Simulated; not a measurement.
Geometry optimisation: input, command and trajectory.

```yaml
crystal:
  lattice:
    - [4.6, 0.0, 0.0]
    - [0.0, 4.6, 0.0]
    - [0.0, 0.0, 4.6]
  atoms:
    - { symbol: "Y", position: [0.0, 0.0, 0.0] }
    - { symbol: In, position: [0.0, 0.5, 0.5] }
    - { symbol: In, position: [0.5, 0.0, 0.5] }
    - { symbol: In, position: [0.5, 0.5, 0.0] }
basis:
  ecutwfc: 420
kpoints:
  mp_grid: { grid: [10, 10, 10] }
hamiltonian:
  xc: pbesol
scf:
  occupations: { method: gaussian, width: 0.1 }
output:
  forces: true
  stress: true
  eigenvalues: true
relax:
  adjacent_minimum: "off"
  f_tol: 0.005
  max_steps: 80
  cell: { stress_tol: 0.05 }
```

```bash
dft run input.yaml --threads 1 --pin off --max-ram 2560MiB --backend cpu --events-out ev --progress --plain --runs-dir out
```

Method: DFT PBEsol, scalar-relativistic, plane waves, PAW.

Of 4 frames 4 are shown, positions in Å and forces in eV/Å; the SCF threshold varies from step to step. Steps run on the plane waves of an earlier cell, with a Pulay correction in the pressure. The basis is chosen afresh for the last frame, the zero of the energies, and at times for earlier ones too; energy and pressure step there, also at an unchanged geometry.

```xyz
4
Lattice="4.6000 0.0000 0.0000 0.0000 4.6000 0.0000 0.0000 0.0000 4.6000" Properties=species:S:1:pos:R:3:forces:R:3 pbc="T T T" step=1 free_energy_over_end_meV_per_atom=2.53 pressure_GPa=-1.40
Y     0.0000    0.0000    0.0000    0.0000    0.0000    0.0000
In    0.0000    2.3000    2.3000    0.0000    0.0000    0.0000
In    2.3000    0.0000    2.3000    0.0000    0.0000    0.0000
In    2.3000    2.3000    0.0000    0.0000    0.0000    0.0000
4
Lattice="4.5467 0.0000 0.0000 0.0000 4.5467 0.0000 0.0000 0.0000 4.5467" Properties=species:S:1:pos:R:3:forces:R:3 pbc="T T T" step=2 free_energy_over_end_meV_per_atom=0.45 pressure_GPa=0.74
Y     0.0000    0.0000    0.0000    0.0000    0.0000    0.0000
In    0.0000    2.2734    2.2734    0.0000    0.0000    0.0000
In    2.2734    0.0000    2.2734    0.0000    0.0000    0.0000
In    2.2734    2.2734    0.0000    0.0000    0.0000    0.0000
4
Lattice="4.5649 0.0000 0.0000 0.0000 4.5649 0.0000 0.0000 0.0000 4.5649" Properties=species:S:1:pos:R:3:forces:R:3 pbc="T T T" step=3 free_energy_over_end_meV_per_atom=-0.11 pressure_GPa=-0.03
Y     0.0000    0.0000    0.0000    0.0000    0.0000    0.0000
In    0.0000    2.2824    2.2824    0.0000    0.0000    0.0000
In    2.2824    0.0000    2.2824    0.0000    0.0000    0.0000
In    2.2824    2.2824    0.0000    0.0000    0.0000    0.0000
4
Lattice="4.5649 0.0000 0.0000 0.0000 4.5649 0.0000 0.0000 0.0000 4.5649" Properties=species:S:1:pos:R:3:forces:R:3 pbc="T T T" step=4 free_energy_over_end_meV_per_atom=0.00 pressure_GPa=-0.03
Y     0.0000    0.0000    0.0000    0.0000    0.0000    0.0000
In    0.0000    2.2824    2.2824    0.0000    0.0000    0.0000
In    2.2824    0.0000    2.2824    0.0000    0.0000    0.0000
In    2.2824    2.2824    0.0000    0.0000    0.0000    0.0000
```

The run took 55 s on 1 thread of Intel(R) Xeon(R) Platinum 8259CL CPU @ 2.50GHz (Skylake/Cascade Lake) (shared host), peak memory 0.5 GiB.